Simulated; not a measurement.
AgAu under changes of volume

One of the cells (17.522 Å³/atom); the others are scaled copies at fixed shape and fractional positions:

```
Au Ag
1.0
     2.93517    0.00000    0.00000
    -1.46758    2.54193    0.00000
     0.00000    0.00000    4.69691
Au Ag
1 1
Direct
  0.66667 0.33333 0.00000
  0.00000 0.00000 0.50000
```

The cell comes from a database or a generator and needn't be the stable form of this composition.

| Property | Result |
| --- | --- |
| Program | unnamed code |
| Functional | HSE06 |
| Potentials or basis | built-in PAW |
| Cutoff | 420 eV (not typed: the program's choice for these potentials) |
| k mesh | 6 × 6 × 4 |
| Occupations | fermi-dirac, width 0.05 eV |
| Spin | no spin polarisation |

```csv
volume (Å³/atom),energy over the lowest point (meV/atom),pressure (GPa)
16.470,41.74,10.7
16.821,21.48,7.4
17.171,?,?
17.522,1.47,1.8
17.872,0.00,-0.5
18.223,3.22,-2.5
18.573,10.29,-4.1
```

Task: What does the run at 17.171 Å³/atom give?

Result: Energy over the lowest point 8.32 meV/atom; pressure 4.4 GPa.

Worked out: A Birch-Murnaghan fit of order 3 (a polynomial in V^(-2/3)) to the other rows has its minimum at 17.80 Å³/atom with B0 = V·E''(V) = 111 GPa and B' = 6.5 at fixed shape and positions, which overstates the stiffness. It gives 8.38 meV/atom at 17.171 Å³/atom, against the run's 8.32, and -dE/dV = 4.5 GPa, against 4.4.

Energies are extrapolated to zero smearing.

Caveats: all runs use coarse meshes; the PAW data sets come from PBE, with cores solved anew for the run's functional, which leaves a small shift of forces and pressure; the thresholds are loose for stress.

Time and hardware: 7 timed runs behind this (HSE06 single point; inputs of 2 atoms) took 10 to 14 s of wall time each (median 11 s), on one NVIDIA H100 GPU, with 2 threads of AMD EPYC 7R13 (Zen 3). The hosts were shared, and the program was a development build.
